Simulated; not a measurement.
# AlP (F-43m): convergence with k mesh

Aim: find how far k mesh must go before the results for AlP settle, at LDA. This setting moves, with any that are tied to it; all else stays.

Everything below comes from runs of the program. Logs are shortened: lines on timing, memory, paths and dates and some standing lists are left out, and cuts for length are marked.

### 1 The crystal as given

Symmetry: F-43m, No. 216, cubic system. The conventional cell has a = 5.451 Å, b = 5.451 Å, c = 5.451 Å, α = 90.00°, β = 90.00°, γ = 90.00°. P (site symmetry -43m) has 4 Al at 2.36 Å as nearest neighbours. Around Al (site symmetry -43m) lie 4 P at 2.36 Å.

### 2 With k mesh 2 × 2 × 2

input.yaml

```yaml
crystal:
  lattice:
    - [0.0, 2.7255, 2.7255]
    - [2.7255, 0.0, 2.7255]
    - [2.7255, 2.7255, 0.0]
  atoms:
    - { symbol: P, position: [0.75, 0.75, 0.75] }
    - { symbol: Al, position: [0.0, 0.0, 0.0] }
kpoints:
  mp_grid: { grid: [2, 2, 2] }
scf:
  occupations: { method: fermi_dirac, width: 0.05 }
hamiltonian:
  xc: lda
  pseudopotentials: { kind: all_electron, lapw: { basis_error: 0.001 } }
output:
  forces: true
  stress: true
  eigenvalues: true
```

Potentials or basis: all-electron LAPW, scalar-relativistic.

Launch:

```
$ dft run input.yaml --threads 1 --pin off --max-ram 3072MiB --backend cpu --events-out ev --progress --plain --runs-dir out
```

Run time: 0.77 s. Hardware: 1 thread of Arm Neoverse V2, shared host; peak memory 0.2 GiB.

Results:

```
Free energy            : -15861.5920 eV
Pressure               : 5.2 GPa
Band gap on the k mesh : 1.13 eV, indirect (least direct gap 3.03 eV)
```

### 3 With k mesh 3 × 3 × 3

input.yaml: that of step 2 with these lines changed.

```diff
@@ -9,3 +9,3 @@
 kpoints:
-  mp_grid: { grid: [2, 2, 2] }
+  mp_grid: { grid: [3, 3, 3] }
 scf:
```

Potentials or basis: all-electron LAPW, scalar-relativistic.

Launch:

```
$ dft run input.yaml --threads 1 --pin off --max-ram 3072MiB --backend cpu --events-out ev --progress --plain --runs-dir out
```

Wall time 1.1 s (1 thread of Arm Neoverse V2, shared host); peak memory 0.2 GiB.

Results:

| Item | Value |
| --- | --- |
| Free energy | -15863.1057 eV |
| Pressure | 0.6 GPa |
| Band gap on the k mesh | 1.99 eV, indirect (least direct gap 3.10 eV) |

### 4 With k mesh 4 × 4 × 4

input.yaml: that of step 3 with these lines changed.

```diff
@@ -9,3 +9,3 @@
 kpoints:
-  mp_grid: { grid: [3, 3, 3] }
+  mp_grid: { grid: [4, 4, 4] }
 scf:
```

Launch:

```
$ dft run input.yaml --threads 1 --pin off --max-ram 3072MiB --backend cpu --events-out ev --progress --plain --runs-dir out
```

Wall time 1.6 s (1 thread of Arm Neoverse V2, shared host); peak memory 0.2 GiB.

What came out:

* Free energy: -15863.4025 eV
* Pressure: -0.5 GPa
* Band gap on the k mesh: 1.40 eV, indirect (least direct gap 3.13 eV)

### 5 With k mesh 5 × 5 × 5

input.yaml: that of step 4 with these lines changed.

```diff
@@ -9,3 +9,3 @@
 kpoints:
-  mp_grid: { grid: [4, 4, 4] }
+  mp_grid: { grid: [5, 5, 5] }
 scf:
```

Launch:

```
$ dft run input.yaml --threads 1 --pin off --max-ram 3072MiB --backend cpu --events-out ev --progress --plain --runs-dir out
```

Wall time 1.9 s (1 thread of Arm Neoverse V2, shared host); peak memory 0.2 GiB.

What came out:

```yaml
Free_energy: -15863.4765 eV
Pressure: -0.7 GPa
Band_gap_on_the_k_mesh: 1.67 eV, indirect (least direct gap 3.14 eV)
```

### 6 With k mesh 6 × 6 × 6

input.yaml: that of step 5 with these lines changed.

```diff
@@ -9,3 +9,3 @@
 kpoints:
-  mp_grid: { grid: [5, 5, 5] }
+  mp_grid: { grid: [6, 6, 6] }
 scf:
```

Potentials or basis: all-electron LAPW, scalar-relativistic.

Launch:

```
$ dft run input.yaml --threads 1 --pin off --max-ram 3072MiB --backend cpu --events-out ev --progress --plain --runs-dir out
```

It took 2.6 s on 1 thread of Arm Neoverse V2, shared host; peak memory 0.21 GiB.

Results:

- Free energy: -15863.4973 eV
- Pressure: -0.8 GPa
- Band gap on the k mesh: 1.43 eV, indirect (least direct gap 3.14 eV)

### 7 With k mesh 8 × 8 × 8

input.yaml: that of step 6 with these lines changed.

```diff
@@ -9,3 +9,3 @@
 kpoints:
-  mp_grid: { grid: [6, 6, 6] }
+  mp_grid: { grid: [8, 8, 8] }
 scf:
```

Launch:

```
$ dft run input.yaml --threads 1 --pin off --max-ram 3072MiB --backend cpu --events-out ev --progress --plain --runs-dir out
```

Run time: 4.3 s. Hardware: 1 thread of Arm Neoverse V2, shared host; peak memory 0.22 GiB.

Results:

| Item | Value |
| --- | --- |
| Free energy | -15863.5058 eV |
| Pressure | -0.9 GPa |
| Band gap on the k mesh | 1.44 eV, indirect (least direct gap 3.14 eV) |

### 8 With k mesh 10 × 10 × 10

input.yaml: that of step 7 with these lines changed.

```diff
@@ -9,3 +9,3 @@
 kpoints:
-  mp_grid: { grid: [8, 8, 8] }
+  mp_grid: { grid: [10, 10, 10] }
 scf:
```

Launch:

```
$ dft run input.yaml --threads 1 --pin off --max-ram 3072MiB --backend cpu --events-out ev --progress --plain --runs-dir out
```

Wall time 6.5 s (1 thread of Arm Neoverse V2, shared host); peak memory 0.24 GiB.

Results (log left out):

```yaml
Free_energy: -15863.5068 eV
Pressure: -0.9 GPa
Band_gap_on_the_k_mesh: 1.44 eV, indirect (least direct gap 3.14 eV)
```

### 9 With k mesh 12 × 12 × 12

input.yaml: that of step 8 with these lines changed.

```diff
@@ -9,3 +9,3 @@
 kpoints:
-  mp_grid: { grid: [10, 10, 10] }
+  mp_grid: { grid: [12, 12, 12] }
 scf:
```

Potentials or basis: all-electron LAPW, scalar-relativistic.

Launch:

```
$ dft run input.yaml --threads 1 --pin off --max-ram 3072MiB --backend cpu --events-out ev --progress --plain --runs-dir out
```

What it wrote:

```text
Warning: RAYON_NUM_THREADS=1 ignored (pool sized by the plan → 1); use --threads N
LAPW: plane waves up to 7.581 Å⁻¹, error target 1.0e-3 eV per atom; small_component_spin mean_spin; Al in spheres of 1.211 Å, 11 of its electrons in bands, Dirac shells []; P in spheres of 1.150 Å, 13 of its electrons in bands, Dirac shells [] (how accurate: hamiltonian.pseudopotentials.lapw.basis_error, Limitations)
Engine: dft, aarch64-unknown-linux-gnu
Pseudopotentials: kind: all_electron
Pseudopotential: P, LAPW, valence charge 13, lapw/all_electron/scalar/gaussian/P, Koelling and Harmon's equation, gaussian nucleus
Pseudopotential: Al, LAPW, valence charge 11, lapw/all_electron/scalar/gaussian/Al, Koelling and Harmon's equation, gaussian nucleus
Functional definition: SPW92
  exchange = slater_x
  correlation = pw_c
Crystal: 2 atoms, lattice volume = 40.492 Å³
Basis set: ecut = 218.97268971308455 eV, 307 PW (Γ), exchange–correlation at level 2
Bands: 16, of which v1, the nominal top of the filled ones, is band 12 counted from 1 (11 counted from 0)
Symmetry: 24 space group operations
Space group: F-43m (ITA 216), of the structure as read, at distance tolerance 3.4e-5 Å
k-points: 72 of 1728 (time reversal used)
Non-local potential: P, projectors of the file, none
Non-local potential: Al, projectors of the file, none
Initial density: superposition of atomic densities (chi_scale 0.1, normalization cell, long waves kept (reshape's long-wave potential 0.00 eV rms))
Initial wavefunctions: plane waves of lowest kinetic energy (no species holds an atomic orbital)
Functional: x = slater, c = lda
iter 1 solved again at ethr=5.16e-3 eV; its pass at ethr=1.00e-1 eV (dr2=1.24e0 eV) is discarded
SCF iter   1: F=—  HF=-15863.919201 eV  |F-HF|=—  |Δ(HF+E_count)|=         —  Δρ=4.55e-2  dr2=1.24e0  ethr=5.16e-3  ⟨swp⟩=2.0  Hψ=8399  notcnv=0
preconditioner: auto → none  [insulator: Δε(μ)=2.218 eV  Ē_g=10.240 eV  σ=0.050 eV  W_gap=1.00  n_scr=14 (ndim 8)  ℏωp=16.5 eV  f_vac=0.000  D(μ)=0.00/eV (n_scr^D=0)  ε∞_Penn≈3.6]
iter 2 solved again at ethr=2.90e-4 eV; its pass at ethr=5.16e-3 eV (dr2=6.96e-2 eV) is discarded
SCF iter   2: F=—  HF=-15863.532253 eV  |F-HF|=—  |Δ(HF+E_count)|=   3.87e-1  Δρ=1.51e-2  dr2=6.94e-2  ethr=2.90e-4  ⟨swp⟩=2.0  Hψ=5861  notcnv=0
SCF iter   3: F=—  HF=-15863.510028 eV  |F-HF|=—  |Δ(HF+E_count)|=         —  Δρ=6.22e-3  dr2=1.28e-2  ethr=2.89e-4  ⟨swp⟩=2.0  Hψ=3240  notcnv=0
the basis was enlarged: its passes take 55.2 KiB over the memory plan, 1 of 1 planned eigensolver slots
SCF iter   4: F=—  HF=-15863.506980 eV  |F-HF|=—  |Δ(HF+E_count)|=   3.05e-3  Δρ=4.12e-4  dr2=3.67e-5  ethr=5.32e-5  ⟨swp⟩=2.0  Hψ=2959  notcnv=0
SCF iter   5: F=—  HF=-15863.506975 eV  |F-HF|=—  |Δ(HF+E_count)|=   4.65e-6  Δρ=5.37e-5  dr2=7.63e-7  ethr=1.53e-7  ⟨swp⟩=3.0  Hψ=3176  notcnv=0
SCF iter   6: F=-15863.506975 eV  HF=-15863.506975 eV  |F-HF|=1.03e-8  |Δ(HF+E_count)|=   2.95e-7  Δρ=1.07e-5  dr2=2.52e-8  ethr=3.18e-9  ⟨swp⟩=2.1  Hψ=2957  notcnv=0
SCF 1 converged in 6 iterations: F = -15863.506975 eV  dr2 = 2.52e-8
SCF converged after 6 iterations
Free energy (F): -15863.506975 eV
Harris-Foulkes:  -15863.506975 eV  (|F-HF|=1.03e-8)
Internal energy: -15863.506975 eV  (E = F + TS)
E sigma→0 (E₀):  -15863.506975 eV
Fermi energy:    6.918471 eV
--- Per-component energies (eV) ---
  E_band       = -1508.887956
  E_kinetic    = 15894.392299
  E_xc         = -1082.871215
  E_electrostatic = -30675.028058  (all electrons and nuclei)
  E_smearing   = -0.000000  (= −TS)
  E_closure    = 0.000000  (closes the sum)
  E_atoms      = -15852.106493  (free atoms, spherical and without spin; not in F)
  Σ components = -15863.506975   (vs F -15863.506975, Δ=0.00e0)
  Basis errors (estimates in eV, not in F): energy 4.6e-4 per atom: plane waves 4.2e-4 (2.5e-4 summed), levels above the bands 1.0e-56, relativity 2.1e-9, radial functions 3.9e-5, core shells 1.1e-13; eigenvalues (radial functions only) 1.3e-6; not estimated: angular momenta, meshes, grids; target (lapw.basis_error) 1.0e-3; muffin-tin radii Al 1.211 Å, P 1.150 Å
--- Forces (eV/Å), atoms counted from 1 ---
  atom   1  P      0.00000000     0.00000000     0.00000000
  atom   2  Al    -0.00000000     0.00000000     0.00000000
  max |Σ_I F_I| component: 9.25e-18 eV/Å
--- Stress (GPa, compression-positive) ---
       -0.862328       0.000000      -0.000000
        0.000000      -0.862328       0.000000
       -0.000000       0.000000      -0.862328
  P = ⅓ Tr σ = -0.8623 GPa (-8.623 kbar)
--- Band table (eV; the first three rows and the last of 72) ---
  k-point 0: bands = ["-159.6920", "-111.0256", "-111.0256", "-111.0256", "-95.4610", "-57.6605", "-57.6605", "-57.6605", "-5.3743", "6.1675", "6.1675", "6.1675", "9.3092", "10.6455", "10.6455", "10.6455"]
  k-point 1: bands = ["-159.6920", "-111.0257", "-111.0256", "-111.0256", "-95.4610", "-57.6606", "-57.6605", "-57.6605", "-5.2963", "5.5189", "6.0960", "6.0960", "9.6685", "10.7849", "10.7849", "10.7852"]
  k-point 2: bands = ["-159.6920", "-111.0257", "-111.0256", "-111.0256", "-95.4610", "-57.6606", "-57.6606", "-57.6606", "-5.0678", "4.2613", "5.9214", "5.9214", "9.6644", "11.0819", "11.0819", "11.7141"]
  k-point 71: bands = ["-159.6920", "-111.0257", "-111.0257", "-111.0256", "-95.4609", "-57.6608", "-57.6608", "-57.6607", "-2.9414", "1.1940", "2.9376", "3.2993", "10.3918", "12.0287", "12.1846", "12.4369"]
```

Run time: 9.7 s. Hardware: 1 thread of Arm Neoverse V2, shared host; peak memory 0.27 GiB.

What came out:

```yaml
Free_energy: -15863.5070 eV
Pressure: -0.9 GPa
Band_gap_on_the_k_mesh: 1.44 eV, indirect (least direct gap 3.14 eV)
```

### 10 Summary

| k mesh | energy less the tightest run, at zero smearing (meV/atom) | pressure (GPa) | gap on the mesh (eV) | SCF cycles | CPU time (s) | peak memory (GiB) |
| --- | --- | --- | --- | --- | --- | --- |
| 2 × 2 × 2 | 957.48 | 5.17 | 1.130 | 6 | 0.77 | 0.2 |
| 3 × 3 × 3 | 200.64 | 0.55 | 1.989 | 6 | 1.1 | 0.2 |
| 4 × 4 × 4 | 52.23 | -0.45 | 1.402 | 6 | 1.6 | 0.2 |
| 5 × 5 × 5 | 15.26 | -0.74 | 1.674 | 6 | 1.9 | 0.2 |
| 6 × 6 × 6 | 4.83 | -0.82 | 1.433 | 6 | 2.6 | 0.21 |
| 8 × 8 × 8 | 0.56 | -0.86 | 1.437 | 6 | 4.3 | 0.22 |
| 10 × 10 × 10 | 0.07 | -0.86 | 1.438 | 6 | 6.5 | 0.24 |
| 12 × 12 × 12 | 0.00 | -0.86 | 1.438 | 6 | 9.7 | 0.27 |

Against the tightest run, the energy stays within 1 meV/atom from 8 × 8 × 8 on; the pressure stays within 0.1 GPa from 6 × 6 × 6 on; the gap on the mesh stays within 0.01 eV from 6 × 6 × 6 on. Meshes of other sizes hit other points, so gaps and Fermi surfaces needn't settle smoothly. The tightest run that finished is the yardstick and may itself not be fully converged.
